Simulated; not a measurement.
# WN2: the effect of functional

Crystal: WN2.

```
W N
1.0
     1.47334    0.85063    5.57388
    -1.47334    0.85063    5.57388
     0.00000   -1.70127    5.57388
W N
1 2
Direct
  0.00000 0.00000 0.00000
  0.82300 0.82300 0.82300
  0.17700 0.17700 0.17700
```

The cell isn't the ideal one: volume scaled by 1.06.

Alike in all runs:

| Item | Value |
| --- | --- |
| Program | unnamed code |
| Task | single point |
| Potentials or basis | built-in PAW |
| Cutoff | 420 eV (not typed: the program's choice for these potentials) |
| k mesh | 11 × 11 × 11 |
| Occupations | fermi-dirac, width 0.05 eV |
| Spin | no spin polarisation |

```tsv
functional	pressure (GPa)	largest force (eV/Å)
LDA	-32.6	0.06
PBE	-24.2	0.13
PBEsol	?	?
```

What does the run with functional PBEsol give?

Pressure -29.4 GPa; largest force 0.04 eV/Å.

Caveats: the PAW data sets come from PBE, with cores solved anew for the run's functional, which leaves a small shift of forces and pressure (some runs).

Wall times with 3 atoms in the input: LDA single point, 4 s; PBE single point, 5.6 s; PBEsol single point, 6.8 s. They ran on one thread of Intel Xeon at 2.3 GHz. Each time covers all that its run computed. The hosts were shared, so the times are rough. The program was a development build.
